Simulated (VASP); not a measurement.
# Al2O3 (R-3c) in VASP: settings compared, part 2 of 2

VASP 6.6.1. Earlier steps stand in the parts before.

## (3) Band structure, PBEsol

This run uses another cell than the first one, of 6.20 Å³/atom, 0.710 times its volume.

Contents of INCAR:

```
PREC = Accurate
ENCUT = 200
EDIFF = 1E-6
ISMEAR = 0
SIGMA = 0.02
LREAL = False
LASPH = True
NELM = 80
ALGO = Fast
ISIF = 2
LWAVE = False
LCHARG = False
GGA = PS
KPAR = 4
```

Contents of KPOINTS:

```
Automatic mesh
0
Gamma
  6 6 6
```

Contents of POSCAR:

```
Al2O3                                   
1.0
    2.1494638841      1.2409935524      3.8755748361
   -2.1494638841      1.2409935524      3.8755748361
    0.0000000000     -2.4819871049      3.8755748361
  Al              O             
     4     6
Direct
     0.6488775424488394    0.6488775424488394    0.6488775424488394
     0.8511224575511606    0.8511224575511606    0.8511224575511606
     0.1488775424488394    0.1488775424488394    0.1488775424488394
     0.3511224575511604    0.3511224575511604    0.3511224575511604
     0.4421077000019527    0.0578922999980473    0.7500000000000000
     0.9421076999965555    0.2499999999946028    0.5578923000088416
     0.0578923000034445    0.7500000000053972    0.4421076999911584
     0.7499999999946028    0.4421076999965555    0.0578923000088417
     0.2500000000053972    0.5578923000034445    0.9421076999911584
     0.5578922999980473    0.9421077000019527    0.2500000000000000
```

Contents of KPOINTS_OPT:

```
path GLB1,BZGX,QFP1Z,LP
10
line-mode
reciprocal
 0.0000000000  0.0000000000  0.0000000000  G
 0.5000000000  0.0000000000  0.0000000000  L

 0.5000000000  0.0000000000  0.0000000000  L
 0.5000000000  0.2337696952 -0.2337696952  B1

 0.7662303048  0.5000000000  0.2337696952  B
 0.5000000000  0.5000000000  0.5000000000  Z

 0.5000000000  0.5000000000  0.5000000000  Z
 0.0000000000  0.0000000000  0.0000000000  G

 0.0000000000  0.0000000000  0.0000000000  G
 0.3668848476  0.0000000000 -0.3668848476  X

 0.6331151524  0.3668848476  0.0000000000  Q
 0.5000000000  0.5000000000  0.0000000000  F

 0.5000000000  0.5000000000  0.0000000000  F
 0.6331151524  0.6331151524  0.2337696952  P1

 0.6331151524  0.6331151524  0.2337696952  P1
 0.5000000000  0.5000000000  0.5000000000  Z

 0.5000000000  0.0000000000  0.0000000000  L
 0.7662303048  0.3668848476  0.3668848476  P
```

Potentials or basis: VASP PAW PBE potentials, release 64 (Al, O).

Started as:

```sh
$ cat potpaw_PBE.64/Al/POTCAR potpaw_PBE.64/O/POTCAR > POTCAR
$ mpirun -np 4 vasp_std > vasp.out
```

Wall time 11 s (4 MPI ranks of Intel Xeon Platinum 8488C (Sapphire Rapids), shared host); peak memory 0.13 GiB.

The run converged, but a check on its numbers failed (symmetry, net force, bounds or a known fault of this set-up), so they aren't taken as properties of the crystal.

Caveat: the cutoff lies under the usual one of these potentials, so the numbers hold a large basis-set error; the pressure on the cell as given is tens of GPa; the PAW data sets were made with another functional, which shifts forces and pressure a little.

## (4) Band structure, PBEsol

This run uses another cell than the first one, of 8.54 Å³/atom, 0.977 times its volume.

Contents of POSCAR:

```
Al2O3                                   
1.0
    2.3849366398      1.3769438115      4.3367099951
   -2.3849366398      1.3769438115      4.3367099951
    0.0000000000     -2.7538876230      4.3367099951
  Al              O             
     4     6
Direct
     0.6479003352530102    0.6479003352530102    0.6479003352530102
     0.8520996647469898    0.8520996647469898    0.8520996647469898
     0.1479003352530101    0.1479003352530101    0.1479003352530101
     0.3520996647469899    0.3520996647469899    0.3520996647469899
     0.4439752697389197    0.0560247302610804    0.7500000000000000
     0.9439752697389191    0.2499999999999995    0.5560247302610815
     0.0560247302610809    0.7500000000000006    0.4439752697389185
     0.7499999999999994    0.4439752697389191    0.0560247302610814
     0.2500000000000006    0.5560247302610809    0.9439752697389185
     0.5560247302610803    0.9439752697389197    0.2500000000000000
```

Contents of INCAR.step1:

```
SYSTEM = Al2O3
PREC = Accurate
ENCUT = 520
EDIFF = 1E-6
ISMEAR = 0
SIGMA = 0.02
LREAL = .FALSE.
LASPH = .TRUE.
NELM = 60
ALGO = Normal
ISIF = 2
LWAVE = .FALSE.
LCHARG = .TRUE.
GGA = PS
NBANDS = 35
KPAR = 2
```

Contents of KPOINTS.step1:

```
regular mesh
0
G
  2 2 2
  0 0 0
```

Contents of INCAR.step2:

```
SYSTEM = Al2O3
PREC = Accurate
ENCUT = 520
EDIFF = 1E-6
ISMEAR = 0
SIGMA = 0.05
LREAL = .FALSE.
LASPH = .TRUE.
NELM = 60
ALGO = Normal
ISIF = 2
LWAVE = .FALSE.
LCHARG = .FALSE.
GGA = PS
NBANDS = 35
ICHARG = 11
KPAR = 2
```

Contents of KPOINTS.step2:

```
path GLB1,BZGX,QFP1Z,LP
20
line-mode
reciprocal
 0.0000000000  0.0000000000  0.0000000000  G
 0.5000000000  0.0000000000  0.0000000000  L

 0.5000000000  0.0000000000  0.0000000000  L
 0.5000000000  0.2337696952 -0.2337696952  B1

 0.7662303048  0.5000000000  0.2337696952  B
 0.5000000000  0.5000000000  0.5000000000  Z

 0.5000000000  0.5000000000  0.5000000000  Z
 0.0000000000  0.0000000000  0.0000000000  G

 0.0000000000  0.0000000000  0.0000000000  G
 0.3668848476  0.0000000000 -0.3668848476  X

 0.6331151524  0.3668848476  0.0000000000  Q
 0.5000000000  0.5000000000  0.0000000000  F

 0.5000000000  0.5000000000  0.0000000000  F
 0.6331151524  0.6331151524  0.2337696952  P1

 0.6331151524  0.6331151524  0.2337696952  P1
 0.5000000000  0.5000000000  0.5000000000  Z

 0.5000000000  0.0000000000  0.0000000000  L
 0.7662303048  0.3668848476  0.3668848476  P
```

Started as:

```sh
$ cat potpaw_PBE.64/Al/POTCAR potpaw_PBE.64/O/POTCAR > POTCAR
$ cp INCAR.step1 INCAR
$ cp KPOINTS.step1 KPOINTS
$ mpirun -np 4 vasp_std > vasp.out
$ cp INCAR.step2 INCAR
$ cp KPOINTS.step2 KPOINTS
$ mpirun -np 4 vasp_std > vasp.out
```

Wall time 95 s (4 MPI ranks of Intel Xeon Platinum 8488C (Sapphire Rapids), shared host); peak memory 0.33 GiB.

It converged, with:

| Quantity | Value |
| --- | --- |
| Band gap on the k mesh | 6.06 eV, direct |
| Band gap along the path | 6.06 eV, direct |

Levels at the corners of the path, in eV from the valence-band top:
| point | band 20 | band 21 | band 22 | band 23 | band 24 | band 25 | band 26 | band 27 | band 28 | band 29 |
| --- | --- | --- | --- | --- | --- | --- | --- | --- | --- | --- |
| Γ | -0.50 | -0.50 | -0.04 | -0.04 | 0.00 | 6.06 | 8.92 | 10.61 | 11.35 | 11.35 |
| L | -1.32 | -0.91 | -0.91 | -0.27 | -0.27 | 9.28 | 9.28 | 9.49 | 9.49 | 11.56 |
| L | -1.32 | -0.91 | -0.91 | -0.27 | -0.27 | 9.28 | 9.28 | 9.49 | 9.49 | 11.56 |
| B1 | -1.19 | -0.85 | -0.85 | -0.50 | -0.50 | 9.53 | 9.53 | 9.94 | 9.94 | 10.40 |
| B | -1.19 | -0.85 | -0.85 | -0.50 | -0.50 | 9.53 | 9.53 | 9.94 | 9.94 | 10.40 |
| Z | -2.02 | -0.38 | -0.38 | -0.38 | -0.38 | 8.50 | 8.50 | 10.91 | 10.91 | 12.34 |
| Z | -2.02 | -0.38 | -0.38 | -0.38 | -0.38 | 8.50 | 8.50 | 10.91 | 10.91 | 12.34 |
| Γ | -0.50 | -0.50 | -0.04 | -0.04 | 0.00 | 6.06 | 8.92 | 10.61 | 11.35 | 11.35 |
| Γ | -0.50 | -0.50 | -0.04 | -0.04 | 0.00 | 6.06 | 8.92 | 10.61 | 11.35 | 11.35 |
| X | -1.11 | -0.89 | -0.85 | -0.56 | -0.28 | 9.35 | 9.36 | 9.56 | 9.99 | 10.52 |
| Q | -1.11 | -0.89 | -0.85 | -0.56 | -0.28 | 9.35 | 9.36 | 9.56 | 9.99 | 10.52 |
| F | -1.30 | -1.02 | -0.92 | -0.74 | -0.25 | 9.42 | 9.57 | 9.75 | 10.23 | 10.96 |
| F | -1.30 | -1.02 | -0.92 | -0.74 | -0.25 | 9.42 | 9.57 | 9.75 | 10.23 | 10.96 |
| P1 | -1.08 | -1.03 | -0.86 | -0.74 | -0.47 | 9.56 | 9.71 | 10.02 | 10.24 | 10.24 |
| P1 | -1.08 | -1.03 | -0.86 | -0.74 | -0.47 | 9.56 | 9.71 | 10.02 | 10.24 | 10.24 |
| Z | -2.02 | -0.38 | -0.38 | -0.38 | -0.38 | 8.50 | 8.50 | 10.91 | 10.91 | 12.34 |
| L | -1.32 | -0.91 | -0.91 | -0.27 | -0.27 | 9.28 | 9.28 | 9.49 | 9.49 | 11.56 |
| P | -1.08 | -1.03 | -0.86 | -0.74 | -0.47 | 9.56 | 9.71 | 10.02 | 10.24 | 10.24 |

Caveat: the k mesh is coarse (spacing up to 0.80 Å⁻¹), so the values aren't converged; the log is that of the step along the path at fixed density, whose energy, stress, charges and moments have no meaning; the PAW data sets were made with another functional, which shifts forces and pressure a little.

## (5) How close it comes

Step 2. Against the measured gap of Al2O3, 8.7 eV (optical; quoted in “Multi-petahertz electron interference in Cr:Al2O3 solid-state material”, 2018, pmc:5906618), the calculated 5.87 eV is off by -2.83 eV. The value is that of PBE, without temperature or zero-point motion. Semilocal functionals fall short of measured gaps as a rule. The cell is a database's relaxed one, not the measured one, which moves gaps too.
